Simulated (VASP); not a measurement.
BRh:

```
Rh B
1.0
     3.37707    0.00000    0.00000
    -1.68854    2.92463    0.00000
     0.00000    0.00000    4.09568
Rh B
2 2
Direct
  0.33333 0.66667 0.25000
  0.66667 0.33333 0.75000
  0.00000 0.00000 0.50000
  0.00000 0.00000 0.00000
```

The cell comes from a database or a generator and needn't be the stable form of this composition.

| Item | Value |
| --- | --- |
| Program | VASP 6.6.1 |
| Task | single point |
| Functional | LDA |
| Potentials or basis | VASP PAW LDA potentials, release 64 (Rh_pv, B) |
| Cutoff | 900 eV |
| k mesh | 16 × 16 × 12 |
| Occupations | methfessel-paxton, width 0.1 eV |
| Spin | no spin polarisation |

On this cell: pressure -9.3 GPa; largest force under 0.003 eV/Å; band gap on the k mesh none (metal or under the smearing width).

The same run follows on a disturbed copy (grid = ENCUT=900 k=16x16x12 ISMEAR=1 SIGMA=0.1 PREC=Accurate EDIFF=1e-08 LREAL=False ADDGRID=False LASPH=True; atoms moved at random, drawn with an rms of 0.1 Å):

```
Rh B
1.0
     3.37707    0.00000    0.00000
    -1.68854    2.92463    0.00000
     0.00000    0.00000    4.09568
Rh B
2 2
Cartesian
  -0.0317 1.9575 0.9478
  1.7143 0.9451 3.0079
  0.0369 0.0010 2.1049
  -0.0505 0.0709 0.0150
```

Q: What does the disturbed cell give?

A: The energy (extrapolated to zero smearing) moves by +23.0 meV/atom; pressure -7.8 GPa; largest force 0.795 eV/Å; band gap on the k mesh none (metal or under the smearing width).

Forces on the atoms (eV/Å):
```
Rh   0.316  0.193  0.436
Rh  -0.459  0.646  0.055
B   -0.232 -0.175 -0.521
B    0.375 -0.664  0.030
```

Stress tensor (GPa, compression positive):
```
-8.94  1.30  0.60
 1.30 -7.00  0.79
 0.60  0.79 -7.39
```

Timing: of two timed runs behind this (LDA single point; inputs of 4 atoms), the shorter took 3 min of wall time and the longer 25 min, on one MPI rank of Intel Xeon 6975P-C (Granite Rapids). Launch command: `mpirun -np 1 vasp_std > vasp.out`. The hosts were shared, so the times are rough.
